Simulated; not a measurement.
Computed with DFT PBE, scalar-relativistic, plane waves, PAW. All cells share a 420 eV cutoff and Γ-centred k meshes spaced at most about 0.3 Å⁻¹ (2π included). No spin polarisation.

These are static total energies at zero pressure.

Two forms of BN were relaxed alike.

1.

Space group P6_3/mmc (No. 194). a = 2.512 Å, b = 2.512 Å, c = 8.343 Å, α = 90.00°, β = 90.00°, γ = 120.00°
```json
{"atom": "B", "site": "2c", "symmetry": "-6m2", "x": "0.3333", "y": "0.6667", "z": "0.2500"}
{"atom": "N", "site": "2d", "symmetry": "-6m2", "x": "0.3333", "y": "0.6667", "z": "0.7500"}
```

2.

Space group P-6m2 (No. 187). a = 2.512 Å, b = 2.512 Å, c = 8.361 Å, α = 90.00°, β = 90.00°, γ = 120.00°
```
atom  site  symmetry       x       y       z
   B    1a      -6m2  0.0000  0.0000  0.0000
   B    1d      -6m2  0.3333  0.6667  0.5000
   N    1c      -6m2  0.3333  0.6667  0.0000
   N    1f      -6m2  0.6667  0.3333  0.5000
```

Question: Which is lower in energy, and by how much?

Answer: They are level within the accuracy (under 1 meV/atom apart). Cell 1 has the hexagonal BN type, space group P6_3/mmc (No. 194), 11.4 Å³/atom and a gap of 4.40 eV on its mesh; cell 2 has space group P-6m2 (No. 187), 11.4 Å³/atom and a gap of 4.38 eV. Counting N atoms around B (those within 1.25 times the shortest such distance or 1.15 times the sum of covalent radii), cell 1 and cell 2 both have B 3. Origin: cell 1 and cell 2, each reached from a Materials Project cell.

No dispersion correction is applied, so the spacing and binding between layers, chains or molecules are poorly described (P6_3/mmc, P-6m2), and this can change margins and order among such cells. Kohn–Sham gaps at this level usually fall short of measured ones.
